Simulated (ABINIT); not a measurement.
Runs of ABINIT 10.8.3 (patched build) on Sr3SnO. The structure is cubic, space group Pm-3m (No. 221). Conventional cell: a = 5.120 Å, b = 5.120 Å, c = 5.120 Å, α = 90.00°, β = 90.00°, γ = 90.00°. Sn (site symmetry m-3m) is surrounded by 12 Sr at 3.62 Å. Around Sr (site symmetry 4/mmm) lie 2 O at 2.56 Å. O (site symmetry m-3m) has 6 Sr at 2.56 Å as nearest neighbours. 

```csv
task,level,potentials or basis,k mesh,mesh quality,gap on the mesh (eV),pressure (GPa)
single point,LDA,JTH PAW LDA v2.0,2 × 2 × 2,coarse,none,-2.8
band structure,revPBE,JTH PAW PBE v2.0,5 × 5 × 5,not flagged,none,2.7
single point,LDA,JTH PAW LDA v2.0,4 × 4 × 4,not flagged,none,(a)
single point,LDA,JTH PAW LDA v2.0,6 × 6 × 6,not flagged,none,-2.8
band structure,LDA,JTH PAW LDA v2.0 sp,5 × 5 × 5,not flagged,none,-2.8
```

Alike in all rows: no spin polarisation; cell as given; cutoff (eV) 626; smearing fermi-dirac 0.05 eV.

Task: Estimate the missing entries.

Result: (a) -2.9.

Caveats: some runs use coarse meshes; spin-orbit coupling is left out, which moves the levels of the heavy elements (some runs); the PAW data sets were made with another functional, which shifts forces and pressure a little (some runs); this set keeps more shells in the core, which shifts pressures and gaps (some runs).

A k mesh can miss the band edges, and the runs leave out spin-orbit coupling on Sn, Sr.

A gap of «none» marks a metal or a gap under the smearing width.

The runs don't all hold the same shells in valence.

Runs at the PBE level aren't shown here.

Wall time of the runs with 5 atoms in the input: LDA single point (3 runs), 17 s to 2.3 min each; LDA band structure, 2.6 min; revPBE band structure, 6 min. They ran on one thread of Arm Neoverse V1. Launch command: `abinit run.abi > log 2>&1`. This isn't a like-for-like benchmark. The hosts were shared with other jobs.
